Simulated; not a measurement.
## Zr2Cu: one input, then a changed one

The cell is the one relaxed in the Materials Project (mp-193), not relaxed further here; entries there can be hypothetical.

First run: DFT, r2SCAN, all-electron PAW with datasets made for the crystal, scalar-relativistic.

Command: `dft run input.yaml --threads 1 --pin off --max-ram 4096MiB --backend cpu --events-out ev --progress --plain --runs-dir out` The run took about 140 s on 1 thread of a shared machine.

```yaml
crystal:
  lattice:
    - [-1.6108360691, 1.6108360691, 5.5890778568]
    - [1.6108360691, -1.6108360691, 5.5890778568]
    - [1.6108360691, 1.6108360691, -5.5890778568]
  atoms:
    - { symbol: Zr, position: [0.34627494, 0.34627494, 0.0] }
    - { symbol: Zr, position: [0.65372506, 0.65372506, 0.0] }
    - { symbol: Cu, position: [0.0, 0.0, 0.0] }
kpoints:
  mp_grid: { grid: [16, 16, 16] }
  band_path:
    path:
      - [0.0, 0.0, 0.0]
      - [0.0, 0.0, 0.5]
      - [0.25, 0.25, 0.25]
      - [0.0, 0.5, 0.0]
      - [0.0, 0.0, 0.0]
      - [0.5, 0.5, -0.5]
      - [0.2707664557, 0.7292335443, -0.2707664557]
      - [-0.2707664557, 0.2707664557, 0.2707664557]
      - [0.0, 0.0, 0.0]
    npoints: 8
scf:
  occupations: { method: fermi_dirac, width: 0.08 }
hamiltonian:
  xc: r2scan
  pseudopotentials: { kind: all_electron, datasets: crystal }
output:
  forces: true
  stress: true
  eigenvalues: true
  efg: { contact_densities: true }
```

Result: converged; pressure -0.06 GPa; largest force 0.005 eV/Å; 13 SCF iterations.

Spin polarisation is left out, and whether a magnetic state lies lower isn't shown here.

The input is then changed:

```diff
@@ -23,5 +23,5 @@
     npoints: 8
 scf:
-  occupations: { method: fermi_dirac, width: 0.08 }
+  occupations: { method: tetrahedron_uncorrected }
 hamiltonian:
   xc: r2scan
@@ -32,3 +32,5 @@
   eigenvalues: true
   efg: { contact_densities: true }
+magnetization:
+  spin_polarized: true
```

Problem. What does the second run give?

Solution. It converged; pressure -0.03 GPa; largest force 0.009 eV/Å; moment 0.00 μB; 14 SCF iterations.
